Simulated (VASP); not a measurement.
# GaN (Fm-3m) in VASP: notebook, part 2 of 2

VASP 6.6.1. The steps go on from the part before.

## 3. Single point, HSE(alpha, omega)

POSCAR reads:

```
GaN
1.0
    0.0000000000      2.1352350000      2.1352350000
    2.1352350000      0.0000000000      2.1352350000
    2.1352350000      2.1352350000      0.0000000000
Ga N
1 1
Direct
    0.0000000000      0.0000000000      0.0000000000
    0.5000000000      0.5000000000      0.5000000000
```

INCAR.step1 reads:

```
  ALGO = Normal
  EDIFF = 1E-5
  ENCUT = 520
  GGA = PE
  ISIF = 2
  ISMEAR = -1
  LASPH = T
  LCHARG = F
  LREAL = F
  LWAVE = T
  NELM = 80
  PREC = Accurate
  SIGMA = 0.05
```

INCAR.step2 reads:

```
  AEXX = 0.4
  ALGO = Normal
  EDIFF = 1E-6
  ENCUT = 520
  GGA = PE
  HFSCREEN = 0.2
  ISIF = 2
  ISMEAR = -1
  ISTART = 1
  LASPH = T
  LCHARG = F
  LHFCALC = T
  LREAL = F
  LWAVE = F
  NELM = 80
  PREC = Accurate
  PRECFOCK = Fast
  SIGMA = 0.05
```

KPOINTS reads:

```
k-points
0
Gamma
  6 6 6
```

Potentials or basis: VASP PAW PBE potentials, release 64 (Ga_d, N).

The run is started by

```console
$ cat potpaw_PBE.64/Ga_d/POTCAR potpaw_PBE.64/N/POTCAR > POTCAR
$ cp INCAR.step1 INCAR
$ mpirun -np 1 vasp_std > vasp.out
$ cp INCAR.step2 INCAR
$ mpirun -np 1 vasp_std > vasp.out
```

OUTCAR:

```text
AEXX = 0.4
   EDIFF = 1E-6
   ENCUT = 520
   GGA = PE
   HFSCREEN = 0.2
   ISIF = 2
   ISMEAR = -1
   ISTART = 1
   LASPH = T
   LHFCALC = T
   LREAL = F
   NELM = 80
   PREC = Accurate
   PRECFOCK = Fast

 ion  position               nearest neighbor table
   1  0.000  0.000  0.000-   2 2.14   2 2.14   2 2.14   2 2.14   2 2.14   2 2.14
   2  0.500  0.500  0.500-   1 2.14   1 2.14   1 2.14   1 2.14   1 2.14   1 2.14

  LATTYP: Found a face centered cubic cell.
 ALAT       =     4.2704700000

  Lattice vectors:

 A1 = (   0.0000000000,   2.1352350000,   2.1352350000)
 A2 = (   2.1352350000,   0.0000000000,   2.1352350000)
 A3 = (   2.1352350000,   2.1352350000,   0.0000000000)

Analysis of symmetry for initial positions (statically):
=====================================================================
 Subroutine PRICEL returns:
 Original cell was already a primitive cell.

 Routine SETGRP: Setting up the symmetry group for a
 face centered cubic supercell.

 Subroutine GETGRP returns: Found 48 space group operations
 (whereof 48 operations were pure point group operations)
 out of a pool of 48 trial point group operations.

The static configuration has the point symmetry O_h .

Analysis of symmetry for dynamics (positions and initial velocities):
=====================================================================
 Subroutine PRICEL returns:
 Original cell was already a primitive cell.

 Routine SETGRP: Setting up the symmetry group for a
 face centered cubic supercell.

 Subroutine GETGRP returns: Found 48 space group operations
 (whereof 48 operations were pure point group operations)
 out of a pool of 48 trial point group operations.

The dynamic configuration has the point symmetry O_h .

 Subroutine INISYM returns: Found 48 space group operations
 (whereof 48 operations are pure point group operations),
 and found     1 'primitive' translations
[... 120 lines left out ...]
   HFSCREENC=   0.2000 screening length for correlation (either q_TF or 0.3 A-1)
   ENCUTFOCK=  -1.0 apply spherical cutoff to Coloumb kernel
   IVDW    =     0    specifies the selected vdW correction
   LEPSILON=     F    determine dielectric tensor
   LRPA    =     F    only Hartree local field effects (RPA)
 non-spin polarized calculation
  energy-cutoff  :      520.00
  volume of cell :       19.47
 maximum number of plane-waves:       544
 NGX is ok and might be reduce to    24
  NGX = 14; NGY = 14; NGZ = 14

 number of electron      18.0000005 magnetization

 Free energy of the ion-electron system (eV)
  ---------------------------------------------------
  ext. energy  EPLUGINS =         0.00000000
  ---------------------------------------------------
  free energy    TOTEN  =       -15.43876890 eV

  energy without entropy =      -15.43876890  energy(sigma->0) =      -15.43876890

 E-fermi :   7.4598     XC(G=0):  -9.0668

 val. band max:        6.2944007703   @ k =  -0.1667   0.1667   0.0000
 cond. band min:       8.7572099573   @ k =   0.5000   0.5000   0.0000
 fundamental gap:      2.4628091871
 Fermi energy:         7.4598118194

 k-point     1 :       0.0000    0.0000    0.0000
  band No.  band energies     occupation
      1     -13.2936      2.00000
      2     -11.4074      2.00000
      3     -11.4074      2.00000
      4     -11.4074      2.00000
      5     -11.4064      2.00000
      6     -11.4064      2.00000
      7       5.7978      2.00000
      8       5.7978      2.00000
      9       5.7978      2.00000
     10      10.2970      0.00000
     11      23.1080      0.00000
     12      23.1080      0.00000
     13      23.1080      0.00000
[... 226 lines left out ...]
  band No.  band energies     occupation
      1     -12.5259      2.00000
      2     -11.4759      2.00000
      3     -11.4169      2.00000
      4     -11.2886      2.00000
      5     -11.1723      2.00000
      6      -7.5144      2.00000
      7      -0.6052      2.00000
      8       1.5734      2.00000
      9       1.7783      2.00000
     10      12.0368      0.00000
     11      17.6989      0.00000
     12      20.2283      0.00000
     13      20.2523      0.00000

------------------------ aborting loop because EDIFF is reached ----------------------------------------

  FORCE on cell =-STRESS in cart. coord.  units (eV):
  Direction    XX          YY          ZZ          XY          YZ          ZX
  --------------------------------------------------------------------------------------
  -------------------------------------------------------------------------------------
  Total       -1.7287875     -1.7287875     -1.7287875      0.0000000      0.0000000      0.0000000
  in kB     -142.2607696   -142.2607696   -142.2607696      0.0000000      0.0000000      0.0000000
  external PRESSURE =    -142.2607696 kB  Pullay stress =       0.0000000 kB

 VOLUME and BASIS-vectors are now :
 -----------------------------------------------------------------------------
  energy-cutoff  :      520.00
  volume of cell :       19.47
      direct lattice vectors                 reciprocal lattice vectors
     0.000000000  2.135235000  2.135235000    -0.234166263  0.234166263  0.234166263
     2.135235000  0.000000000  2.135235000     0.234166263 -0.234166263  0.234166263
     2.135235000  2.135235000  0.000000000     0.234166263  0.234166263 -0.234166263

 POSITION                                       TOTAL-FORCE (eV/Angst)
 -----------------------------------------------------------------------------------
      0.00000      0.00000      0.00000         0.000000     -0.000000     -0.000000
      2.13524      2.13524      2.13524        -0.000000      0.000000      0.000000
 -----------------------------------------------------------------------------------
    total drift:                               -0.000000      0.000000      0.000000

  FREE ENERGIE OF THE ION-ELECTRON SYSTEM (eV)
  ---------------------------------------------------
  free  energy   TOTEN  =       -15.4387689014 eV

  energy  without entropy=      -15.4387689014  energy(sigma->0) =      -15.43876890
```

OUTCAR.step1:

```text
EDIFF = 1E-5
   ENCUT = 520
   GGA = PE
   ISIF = 2
   ISMEAR = -1
[... 467 lines left out ...]
 -----------------------------------------------------------------------------------
      0.00000      0.00000      0.00000         0.000000      0.000000      0.000000
      2.13524      2.13524      2.13524        -0.000000     -0.000000     -0.000000
 -----------------------------------------------------------------------------------
    total drift:                                0.000000     -0.000000     -0.000000

  FREE ENERGIE OF THE ION-ELECTRON SYSTEM (eV)
  ---------------------------------------------------
  free  energy   TOTEN  =       -11.1930876008 eV

  energy  without entropy=      -11.1924769964  energy(sigma->0) =      -11.19278230
```

OSZICAR.step1:

```text
N       E                     dE             d eps       ncg     rms          rms(c)
DAV:   1     0.832347739869E+02    0.83235E+02   -0.10092E+04   440   0.256E+03
DAV:   2    -0.651080810397E+01   -0.89746E+02   -0.82980E+02   451   0.346E+02
DAV:   3    -0.129141110757E+02   -0.64033E+01   -0.63629E+01   496   0.857E+01
DAV:   4    -0.129930237210E+02   -0.78913E-01   -0.78880E-01   477   0.100E+01
DAV:   5    -0.129940159120E+02   -0.99219E-03   -0.99219E-03   466   0.108E+00    0.727E+00
DAV:   6    -0.112108836635E+02    0.17831E+01   -0.52867E+00   592   0.477E+01    0.241E+00
DAV:   7    -0.112077498267E+02    0.31338E-02   -0.28741E-01   421   0.646E+00    0.155E+00
DAV:   8    -0.111952063886E+02    0.12543E-01   -0.41300E-02   491   0.296E+00    0.485E-01
DAV:   9    -0.111931087212E+02    0.20977E-02   -0.10473E-02   539   0.268E+00    0.122E-01
DAV:  10    -0.111930855813E+02    0.23140E-04   -0.71315E-04   485   0.411E-01    0.257E-02
DAV:  11    -0.111930876008E+02   -0.20195E-05   -0.63590E-05   493   0.979E-02
   1 F= -.11193088E+02 E0= -.11192782E+02  d E =-.610604E-03
```

Wall time 6 min (1 thread of Intel Xeon Platinum 8488C (Sapphire Rapids), shared host); peak memory 0.25 GiB.

Results:

```
Free energy            : -15.4388 eV
Pressure               : -14.2 GPa
Band gap on the k mesh : 2.46 eV, indirect (least direct gap 4.50 eV)
```

Caveat: the k mesh is coarse (spacing up to 0.42 Å⁻¹), so the values aren't converged, least of all with exact exchange; the PAW data sets were made with another functional, which shifts forces and pressure a little.

## 4. Single point, HSE(alpha, omega)

POSCAR is that of step 3.

INCAR.step1 is that of step 3.

Edit INCAR.step2 of step 3 so:

```diff
@@ -1,2 +1,2 @@
-  AEXX = 0.4
+  AEXX = 0.5
   ALGO = Normal
```

KPOINTS is that of step 3.

The run is started by

```console
$ cat potpaw_PBE.64/Ga_d/POTCAR potpaw_PBE.64/N/POTCAR > POTCAR
$ cp INCAR.step1 INCAR
$ mpirun -np 1 vasp_std > vasp.out
$ cp INCAR.step2 INCAR
$ mpirun -np 1 vasp_std > vasp.out
```

Wall time 6.6 min (1 thread of Intel Xeon Platinum 8488C (Sapphire Rapids), shared host); peak memory 0.25 GiB.

The run converged. Its results:

```yaml
Free_energy: -16.5716 eV
Pressure: -17.5 GPa
Band_gap_on_the_k_mesh: 3.05 eV, indirect (least direct gap 5.09 eV)
```

Levels at points of the mesh, in eV from the valence-band top:
```
           k point  band 7  band 8  band 9  band 10  band 11  band 12
(0.00, 0.00, 0.00)   -0.50   -0.50   -0.50     4.60    17.41    17.41
(0.50, 0.00, 0.00)   -9.35   -0.27   -0.27     7.13    12.00    12.00
(0.50, 0.50, 0.00)   -8.03   -3.39   -3.39     3.05    10.08    15.75
```

Caveat: the k mesh is coarse (spacing up to 0.42 Å⁻¹), so the values aren't converged, least of all with exact exchange; the PAW data sets were made with another functional, which shifts forces and pressure a little.

## 5. Single point, HSE(alpha, omega)

POSCAR is that of step 4.

INCAR.step1 reads:

```
SYSTEM = GaN
ALGO = Normal ; EDIFF = 1E-5
ENCUT = 250 ; GGA = PE
ISIF = 2 ; ISMEAR = -1
LASPH = .True. ; LCHARG = .False.
LREAL = On ; LWAVE = .True.
NELM = 80 ; PREC = Accurate
SIGMA = 0.05
```

INCAR.step2 reads:

```
SYSTEM = GaN
AEXX = 0.05 ; ALGO = Normal
EDIFF = 1E-6 ; ENCUT = 250
GGA = PE ; HFSCREEN = 0.2
ISIF = 2 ; ISMEAR = -1
ISTART = 1 ; LASPH = .True.
LCHARG = .False. ; LHFCALC = .True.
LREAL = On ; LWAVE = .False.
NELM = 80 ; PREC = Accurate
PRECFOCK = Fast ; SIGMA = 0.05
```

KPOINTS reads:

```
k-points
0
Gamma
  6 6 6
  0 0 0
```

The run is started by

```console
$ cat potpaw_PBE.64/Ga_d/POTCAR potpaw_PBE.64/N/POTCAR > POTCAR
$ cp INCAR.step1 INCAR
$ mpirun -np 1 vasp_std > vasp.out
$ cp INCAR.step2 INCAR
$ mpirun -np 1 vasp_std > vasp.out
```

It took 2.2 min on 1 thread of Intel Xeon Platinum 8488C (Sapphire Rapids), shared host; peak memory 0.22 GiB.

The run converged, but a check on its numbers failed (symmetry, net force, bounds or a known fault of this set-up), so they aren't taken as properties of the crystal.

Caveat: the k mesh is coarse (spacing up to 0.42 Å⁻¹), so the values aren't converged, least of all with exact exchange; the cutoff lies under the usual one of these potentials, so the numbers hold a large basis-set error; the pressure on the cell as given is tens of GPa; the PAW data sets were made with another functional, which shifts forces and pressure a little.

## 6. Single point, PBE

INCAR reads:

```
SYSTEM = GaN
  PREC = Accurate
  ENCUT = 450
  EDIFF = 1E-6
  ISMEAR = 0
  SIGMA = 0.02
  LREAL = .FALSE.
  LASPH = .TRUE.
  NELM = 100
  ALGO = Normal
  ISIF = 2
  LWAVE = .FALSE.
  LCHARG = .FALSE.
  GGA = PE
```

KPOINTS reads:

```
Automatic mesh
0
G
  5 5 5
  0 0 0
```

POSCAR is that of step 5.

Potentials or basis: VASP PAW PBE potentials, release 64 (Ga_d_GW, N_GW).

The run is started by

```console
$ cat potpaw_PBE.64/Ga_d_GW/POTCAR potpaw_PBE.64/N_GW/POTCAR > POTCAR
$ mpirun -np 1 vasp_std > vasp.out
```

It took 2.7 s on 1 thread of Intel Xeon Platinum 8488C (Sapphire Rapids), shared host; peak memory 0.13 GiB.

The run converged. Its results:

```yaml
Free_energy: -11.1624 eV
Band_gap_on_the_k_mesh: 1.13 eV, indirect (least direct gap 2.35 eV)
```

Levels at points of the mesh, in eV from the valence-band top:
```
           k point  band 7  band 8  band 9  band 10  band 11  band 12
(0.00, 0.00, 0.00)   -0.45   -0.45   -0.45     1.90    14.44    14.44
```

Caveat: the k mesh is coarse (spacing up to 0.51 Å⁻¹), so the values aren't converged; the cutoff is under 1.25 times the usual one of these potentials, so pressure, stress and relaxed cells hold a basis-set (Pulay) error; an odd mesh through Γ misses points on the zone boundary, where band edges often lie.

## 7. The runs side by side

```tsv
level	potentials or basis	k mesh	cutoff (eV)	smearing	share of exact exchange	grid for exact exchange (PRECFOCK)	gap on the mesh (eV)	pressure (GPa)
HSE(alpha, omega)	VASP PAW PBE potentials, release 64 (Ga_d, N)	6 × 6 × 6	520	fermi-dirac 0.05 eV	0.3	Fast	1.90	-10.8
HSE(alpha, omega)	VASP PAW PBE potentials, release 64 (Ga_d, N)	6 × 6 × 6	520	fermi-dirac 0.05 eV	0.4	Fast	2.46	-14.2
HSE(alpha, omega)	VASP PAW PBE potentials, release 64 (Ga_d, N)	6 × 6 × 6	520	fermi-dirac 0.05 eV	0.5	Fast	3.05	-17.5
PBE	VASP PAW PBE potentials, release 64 (Ga_d_GW, N_GW)	5 × 5 × 5	450	gaussian 0.02 eV	-	-	1.13	-
```

Alike in all rows: task single point; no spin polarisation; cell as given; the mesh is coarse, so values aren't converged.

Caveats: all runs use coarse meshes; the PAW data sets were made with another functional, which shifts forces and pressure a little (some runs); the cutoff is under 1.25 times the usual one of these potentials, so pressure, stress and relaxed cells hold a basis-set (Pulay) error (some runs); an odd mesh through Γ misses points on the zone boundary, where band edges often lie (some runs).

Total energies depend on the potentials used, so only differences within one code and one set of settings carry meaning.
